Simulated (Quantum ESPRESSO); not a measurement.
# CsI in Quantum ESPRESSO: convergence with k mesh

CsI:

```
Cs I
1.0
     0.00000    3.90508    3.90508
     3.90508    0.00000    3.90508
     3.90508    3.90508    0.00000
Cs I
1 1
Direct
  0.00000 0.00000 0.00000
  0.50000 0.50000 0.50000
```

The cell comes from a database or a generator and needn't be the stable form of this composition.

```yaml
Program: Quantum ESPRESSO 7.5
Task: single point
Functional: PBE
Potentials_or_basis: PseudoDojo 0.4.1 SR PBE standard
Cutoff: 952 eV
Density_cutoff: 3810 eV
k_mesh: 1 × 1 × 1
Occupations: fermi-dirac, width 0.1 eV
Spin: no spin polarisation
```

These are the settings of the first run; the series varies k mesh, with any setting tied to it.

Hardware: 1 thread of Arm Neoverse V1, on a shared host.

The values tried are 1 × 1 × 1, 2 × 2 × 2, 3 × 3 × 3, 4 × 4 × 4, 5 × 5 × 5, 6 × 6 × 6, 7 × 7 × 7, 8 × 8 × 8, loosest first. From which on does the energy stay within 1 meV/atom of the tightest run that finished?

From 4 × 4 × 4 on.

```
   k mesh  energy less the tightest run, at zero smearing (meV/atom)  pressure (GPa)  gap on the mesh (eV)  SCF cycles  CPU time (s)  peak memory (GiB)
1 × 1 × 1                                                    1065.48            5.49                 3.299          10           4.5               0.13
2 × 2 × 2                                                      23.96            0.31                 3.881           8           8.5               0.13
3 × 3 × 3                                                       1.05            0.15                 3.901           8            11               0.13
4 × 4 × 4                                                       0.08            0.14                 3.902           9            21               0.14
5 × 5 × 5                                                       0.01            0.14                 3.902           9            26               0.14
6 × 6 × 6                                                       0.00            0.14                 3.902           9            40               0.15
7 × 7 × 7                                                       0.00            0.14                 3.902           9            50               0.16
8 × 8 × 8                                                       0.00            0.14                 3.902           9            71               0.18
```

Against the tightest run, the pressure stays within 0.1 GPa from 3 × 3 × 3 on; the gap on the mesh stays within 0.01 eV from 3 × 3 × 3 on. Meshes of other sizes hit other points, so gaps and Fermi surfaces needn't settle smoothly. The tightest run that finished is the yardstick and may itself not be fully converged.

Caveat, for the tightest run too: spin-orbit coupling is left out, which moves the levels of the heavy elements.
